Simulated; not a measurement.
# ZnCl2: the cost of one run

Method: DFT, levels as named, plane waves, PAW.

The COD entry's cell or inner coordinates are ideal or old and differ from later refinements, so a difference from it is no clean test against experiment.

### 1 The system as given

Symmetry: I-42d, No. 122, tetragonal system. The conventional cell has a = 5.398 Å, b = 5.398 Å, c = 10.330 Å, α = 90.00°, β = 90.00°, γ = 90.00°. Zn (site symmetry -4) is surrounded by 4 Cl at 2.30 Å. Cl (site symmetry 2) is surrounded by 2 Zn at 2.30 Å.

As a file:

```
CELL_PARAMETERS angstrom
-2.69900 2.69900 5.16500
2.69900 -2.69900 5.16500
2.69900 2.69900 -5.16500
ATOMIC_POSITIONS crystal
Zn 0.00000 0.00000 0.00000
Zn 0.75000 0.25000 0.50000
Cl 0.37500 0.37500 0.50000
Cl 0.62500 0.12500 0.00000
Cl 0.87500 0.87500 0.50000
Cl 0.12500 0.62500 0.00000
```

### 2 PBE: cell and atoms

input.yaml reads:

```yaml
crystal:
  lattice:
    - [-2.699, 2.699, 5.165]
    - [2.699, -2.699, 5.165]
    - [2.699, 2.699, -5.165]
  atoms:
    - { symbol: Zn, position: [0.0, 0.0, 0.0] }
    - { symbol: Zn, position: [0.75, 0.25, 0.5] }
    - { symbol: Cl, position: [0.375, 0.375, 0.5] }
    - { symbol: Cl, position: [0.625, 0.125, 0.0] }
    - { symbol: Cl, position: [0.875, 0.875, 0.5] }
    - { symbol: Cl, position: [0.125, 0.625, 0.0] }
  symmetry: { tolerance: 0.0003 }
hamiltonian:
  xc: pbe
  pseudopotentials: { kind: paw, paw: { folder: soft_1 } }
basis:
  ecutwfc: 420
magnetization:
  spin_polarized: false
scf:
  occupations: { method: fermi_dirac, width: 0.02 }
kpoints:
  mp_grid: { grid: [8, 8, 8], shift: [0, 0, 0] }
output:
  forces: true
  stress: true
  eigenvalues: true
relax:
  max_steps: 60
  cell: {}
```

Run with:

```
> dft run input.yaml --threads 2 --pin off --max-ram 5632MiB --backend cpu --events-out ev --progress --plain --runs-dir out
```

**Question.** How long does this run take on 2 threads of Intel Xeon 6975P-C (Granite Rapids), shared host, and how much memory does it need?

About 63 s, with a peak of 0.65 GiB.
